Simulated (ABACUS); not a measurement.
Crystal: YbO.

```
Yb O
1.0
     0.00000    2.43000    2.43000
     2.43000    0.00000    2.43000
     2.43000    2.43000    0.00000
Yb O
1 1
Direct
  0.99095 0.02256 0.99367
  0.52567 0.49430 0.48926
```

The cell isn't the ideal one: atoms moved at random, drawn with an rms of 0.05 Å.

A run of ABACUS 3.10.1 on this cell left the log below. Logs are shortened: lines on timing, memory, paths and dates and some standing lists are left out, and cuts for length are marked.

```text
ABACUS v3.10.1

               Atomic-orbital Based Ab-initio Computation at UStc

 ------------------------------------------------------------------------------------

 READING GENERAL INFORMATION
                           global_out_dir = OUT.YbO/
                           global_in_card = INPUT
                               pseudo_dir = ./
                              orbital_dir =
                                    DSIZE = 4
                                    GSIZE = 1
[... 5 lines left out ...]

 READING ATOM TYPE 1
                               atom label = Yb
                      L=0, number of zeta = 1
                      L=1, number of zeta = 1
                      L=2, number of zeta = 1
             number of atom for this type = 1
               magnetization of element 1 = 0

 READING ATOM TYPE 2
                               atom label = O
                      L=0, number of zeta = 1
                      L=1, number of zeta = 1
                      L=2, number of zeta = 1
             number of atom for this type = 1
               magnetization of element 2 = 0
          Autoset magnetism for this atom = 1
          Autoset magnetism for this atom = 1

                        TOTAL ATOM NUMBER = 2
DIRECT COORDINATES
    atom                   x                   y                   z     mag                  vx                  vy                  vz
taud_Yb1            0.9909490000        0.0225570000        0.9936740000  1.0000        0.0000000000        0.0000000000        0.0000000000
taud_O1            0.5256690000        0.4942960000        0.4892580000  1.0000        0.0000000000        0.0000000000        0.0000000000

                          Volume (Bohr^3) = 193.662
                             Volume (A^3) = 28.6978

 Lattice vectors: (Cartesian coordinate: in unit of a_0)
[... 233 lines left out ...]
                      nelec for spin down = 8.37385
[... 145 lines left out ...]
 Density error is 3.19323608337e-09
                          Error Threshold = 8.41368119475e-10
----------------------------------------------------------
     Energy           Rydberg                 eV
----------------------------------------------------------
 E_KohnSham     -126.4805938344      -1720.8567625715
 E_KS(sigma->0) -126.4802927397      -1720.8526659684
 E_Harris       -126.4804505656      -1720.8548132992
 E_band         -7.7863713636        -105.9390172889
 E_one_elec     -18.4021519181       -250.3741215484
 E_Hartree      17.9155407913        243.7534375133
 E_xc           -32.0144982742       -435.5795951407
 E_Ewald        -93.9788822440       -1278.6482901895
 E_entropy(-TS) -0.0006021893        -0.0081932062
 E_descf        0.0000000000         0.0000000000
 E_exx          0.0000000000         0.0000000000
 E_Fermi        1.0765256693         14.6468831456
----------------------------------------------------------

 charge density convergence is achieved
 final etot is -1720.8567626 eV
 EFERMI = 14.646883146 eV

 STATE ENERGY(eV) AND OCCUPATIONS    NSPIN == 2
SPIN UP :
 1/92 kpoint (Cartesian) = 0.0000 0.0000 0.0000 (2565 pws)
       1       -40.7333     0.00137174
       2       -12.2781     0.00137174
       3       -12.2737     0.00137174
       4       -12.2706     0.00137174
       5       -6.25394     0.00137174
       6        9.29671     0.00137174
       7        9.30166     0.00137174
       8        9.30412     0.00137174
       9        12.5977     0.00137174
      10        15.3144    2.18426e-09
      11        15.3740    6.62779e-10
      12        15.3969    4.19814e-10
      13        17.5551    7.52344e-29
[... 61 lines left out ...]
 6/92 kpoint (Cartesian) = 0.022862 -0.022862 0.022862 (2538 pws)
       1       -40.7283     0.00274348
       2       -12.3940     0.00274348
       3       -12.2816     0.00274348
       4       -12.2802     0.00274348
       5       -6.11132     0.00274348
       6        8.70589     0.00274348
       7        9.09766     0.00274348
       8        9.11979     0.00274348
       9        13.3185     0.00274348
      10        15.2745    9.71095e-09
      11        15.5803    2.14197e-11
      12        15.6630    4.09386e-12
      13        17.9647    4.16981e-32

[... levels at 178 further k points ...]

------------------------------------------------------------------------------------------
 TOTAL-FORCE (eV/Angstrom)
------------------------------------------------------------------------------------------
                       Yb1        -0.3894603944         0.3602590188         0.0759565279
                        O1         0.3894603944        -0.3602590188        -0.0759565279
------------------------------------------------------------------------------------------

----------------------------------------------------------------
 TOTAL-STRESS (KBAR)
----------------------------------------------------------------
       -98.3231845056         2.1260034997         0.3967817979
         2.1260034997       -99.0445398719        -0.3597493064
         0.3967817979        -0.3597493064      -103.0203549547
----------------------------------------------------------------
 TOTAL-PRESSURE: -100.129360 KBAR

 --------------------------------------------
 !FINAL_ETOT_IS -1720.8567625715361373 eV
 --------------------------------------------
```

**Question.** Write the input and the command behind it.

**Answer.** Single point with PBE, collinear spin, ferromagnetic start. The files as run (others can give the same):

INPUT
```
INPUT_PARAMETERS
suffix              YbO
calculation         scf
basis_type          pw
pseudo_dir          ./
symmetry            1
dft_functional      pbe
ecutwfc             84
pseudo_rcut         10
nspin               2
nbands              13
ks_solver           dav
smearing_method     fd
smearing_sigma      0.00367493
scf_thr             1e-08
scf_nmax            100
mixing_type         broyden
mixing_beta         0.4
cal_force           1
cal_stress          1
kpar                4
```

STRU
```
ATOMIC_SPECIES
Yb 173.0540 Yb.upf
O 15.9990 O.upf

LATTICE_CONSTANT
1.8897261246

LATTICE_VECTORS
0.0000000000 2.4300000000 2.4300000000
2.4300000000 0.0000000000 2.4300000000
2.4300000000 2.4300000000 0.0000000000

ATOMIC_POSITIONS
Direct

Yb
0.0
1
-0.0090510000 0.0225570000 -0.0063260000 1 1 1 mag 0

O
0.0
1
0.5256690000 0.4942960000 0.4892580000 1 1 1 mag 0
```

KPT
```
K_POINTS
0
Gamma
9 9 9 0 0 0
```

Potentials or basis: PseudoDojo NC SR 0.4.1 PBE standard, lanthanides 3+ (f in core), plane waves.
Launch:
```bash
$ OMP_NUM_THREADS=1 mpirun -np 4 abacus > log
```

Caveat: all typed moments are zero, and the program then starts from 1 μB on every atom; there are fewer bands than atomic start orbitals, so a level may be missed at k points of high symmetry; spin-orbit coupling is left out, which moves the levels of the heavy elements; the 4f electrons are frozen in the core as for a trivalent ion, so they carry no moment and show no levels, and Eu and Yb are often divalent.

Timing: the PBE single point behind this (2 atoms in its input) took 83 s (wall time) on 4 MPI ranks of Intel Xeon 6975P-C (Granite Rapids). The host was shared with other jobs.
